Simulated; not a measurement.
## ZrCu under strain

Method: DFT PBE, scalar-relativistic, plane waves, PAW. Settings: 420 eV cutoff, 14×14×14 k-mesh, Gaussian smearing of 0.10 eV, no spin polarisation.

The relaxed crystal:

```xyz
2
Lattice="3.2709 0.0000 0.0000 0.0000 3.2709 0.0000 0.0000 0.0000 3.2709" Properties=species:S:1:pos:R:3 pbc="T T T"
Zr    1.6355    1.6355    1.6355
Cu    0.0000    0.0000    0.0000
```

Deformation: shear that moves c along a by the strain times its height over the a-b plane, the cell held and the atoms relaxed, all within the symmetry that the strain leaves. Energies are extrapolated to zero smearing.

| strain (%) | ΔE (meV/atom) | a (Å) | b (Å) | c (Å) |
| --- | --- | --- | --- | --- |
| +0.0 | 0.0 | 3.271 | 3.271 | 3.271 |
| +2.0 | 1.1 | 3.271 | 3.271 | 3.272 |
| +4.0 | 4.2 | 3.271 | 3.271 | 3.274 |
| +6.0 | 9.0 | 3.271 | 3.271 | 3.277 |
| +8.0 | 15.4 | 3.271 | 3.271 | 3.281 |
| +12.0 | 32.9 | 3.271 | 3.271 | 3.294 |

(1) What stiffness (1/V) d²E/dε² at zero strain does a cubic fit over all points give?

Results:

(1) A cubic fit gives (1/V) d²E/dε² = 46 GPa at zero strain (the shear constant for this plane and direction).

Cost: 6 of the runs behind this (PBE single point; inputs of 2 atoms) needed 5.2 to 29 s of wall time each (median 29 s), on one thread (processor not recorded). The program was a development build.
